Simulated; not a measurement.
# Structure relaxation of Li₂MnBr₄

Theory: DFT PBE, scalar-relativistic, plane waves, PAW. Cutoff 420 eV, Γ-centred k mesh, Gaussian smearing, collinear spin, first started from parallel moments.

This is the end of a relaxation of cell and atoms.

```
CELL_PARAMETERS angstrom
3.94070 -5.56650 0.00000
3.94070 5.56650 0.00000
0.00000 0.00000 3.89297
ATOMIC_POSITIONS crystal
Li 0.50000 0.00000 0.50000
Li 0.00000 0.50000 0.50000
Mn 0.00000 0.00000 0.00000
Br 0.76279 0.76279 0.50000
Br 0.23721 0.23721 0.50000
Br 0.75823 0.24177 0.00000
Br 0.24177 0.75823 0.00000
```

Energies over the elements count from the elements' standard structures at the same level, with no empirical corrections.

Task: What space group does it have?

Result: Cmmm (No. 65). Conventional cell: a = 7.881 Å, b = 11.133 Å, c = 3.893 Å. Li has 6 Br at 2.77–2.79 Å; around Mn lie 6 Br at 2.69–2.70 Å; Br on Wyckoff site h (2 atoms of the primitive cell) has 2 Mn at 2.70 Å and 2 Li at 2.79 Å; around Br on Wyckoff site i (2 atoms of the primitive cell) lie 1 Mn at 2.69 Å and 4 Li at 2.77 Å.

Task: How far does it lie from the elements in energy?

Result: -1.220 eV/atom.

Task: Is it a metal?

Result: No, the gap on the 4×4×8 mesh is 1.77 eV.

Task: What net moment does it keep?

Result: 0.71 μB per atom, with site moments up to 4.42 μB.

The final run used a 4×4×8 mesh on its 7-atom cell and 0.02 eV smearing.

Cost: 2 runs of about 3.1 core-minutes in all, on Arm Neoverse V2 (shared hosts).